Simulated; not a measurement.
**Exchange in NiPbF$_{6}$ by functional**

```
CELL_PARAMETERS angstrom
5.21000 3.00799 9.33333
-2.60500 1.50400 4.66667
0.00000 -3.00799 4.66667
ATOMIC_POSITIONS crystal
Ni 0.00000 0.00000 0.00000
Pb 0.25000 0.50000 0.50000
F 0.11950 0.61900 0.90200
F 0.45100 0.23900 0.61900
F 0.30950 0.90200 0.23900
F 0.38050 0.38100 0.09800
F 0.04900 0.76100 0.38100
F 0.19050 0.09800 0.76100
Ni 0.50000 0.00000 0.00000
Pb 0.75000 0.50000 0.50000
F 0.61950 0.61900 0.90200
F 0.95100 0.23900 0.61900
F 0.80950 0.90200 0.23900
F 0.88050 0.38100 0.09800
F 0.54900 0.76100 0.38100
F 0.69050 0.09800 0.76100
```

The same starts (parallel, antiparallel patterns that fit this cell, and no moments) were run with plane-wave PAW DFT (atoms fixed, collinear spin, no spin-orbit coupling; 3×5×5 Γ-centred mesh, fermi-dirac occupations of width 0.050 eV) at these levels: r2SCAN, 500 eV; r2SCAN with U_eff = 2.5 eV on Ni d (all-electron-ortho-atomic projectors), 500 eV.

Task: How do order, exchange and moments depend on the level?

Result: The runs give, at zero smearing:

```json
{"level": "r2SCAN", "lowest state": "antiparallel, compensated", "mean moment on Ni (μB)": "1.69", "parallel less best compensated antiparallel (meV per Ni)": "+3", "gain over no moments (meV per Ni)": "1593"}
{"level": "r2SCAN + U", "lowest state": "antiparallel, compensated", "mean moment on Ni (μB)": "1.73", "parallel less best compensated antiparallel (meV per Ni)": "+3", "gain over no moments (meV per Ni)": "2503"}
```

Site moments are taken in small spheres that don't touch (radius about 0.4 of the atom's shortest bond), so those of the magnetic atoms read low. The two orders aren't resolved at any level: the difference runs from +3 to +3 meV per Ni.

The cell is that of a Crystallography Open Database entry, unchanged but doubled along one cell vector so that moments can oppose.

Caveats: only orders that fit this cell were tried, so the true order may need a larger cell or canted moments; atoms and cell are held at the entry's values; differences under about 5 meV per magnetic atom weren't tested against a denser mesh or another U, and are taken as unresolved; the U is a value in common use, not computed for this crystal; the state without moments isn't the paramagnet, so the last column is no ordering energy, and a U inflates it; the nearest magnetic atoms form triangles, which frustrates antiparallel coupling, so the true order may be non-collinear or need another cell.
